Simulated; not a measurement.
Input of a run:

Contents of input.yaml:

```yaml
crystal:
  lattice:
    - [2.9194, 0.0, 0.0]
    - [-1.4597, 2.5282745638, 0.0]
    - [0.0, 0.0, 4.713]
  atoms:
    - { symbol: Ti, position: [0.3333333333, 0.6666666667, 0.72126] }
    - { symbol: Ti, position: [0.6666666667, 0.3333333333, 0.27874] }
    - { symbol: O, position: [0.0, 0.0, 0.0] }
hamiltonian:
  xc: pbe
  pseudopotentials: { kind: paw }
kpoints:
  mp_grid: { grid: [10, 10, 6] }
scf:
  occupations: { method: fermi_dirac, width: 0.05 }
output:
  forces: true
  stress: true
  eigenvalues: true
```

Potentials or basis: built-in PAW.

Run with:

```bash
$ dft run input.yaml --threads 2 --pin off --max-ram 5120MiB --backend cpu --events-out ev --progress --plain --runs-dir out
```

(1) Predict the largest force.

(2) What does it give for the pressure?

Results:

(1) 1.108 eV/Å.

(2) 11.9 GPa.

Caveat: the pressure holds a Pulay correction of +0.4 GPa for the finite cutoff; semilocal functionals often make such compounds metallic where correlation or magnetic order opens a gap, which also shifts bond lengths; forces of over 1 eV/Å show positions far from the minimum, so gaps and moduli don't describe the material at rest.
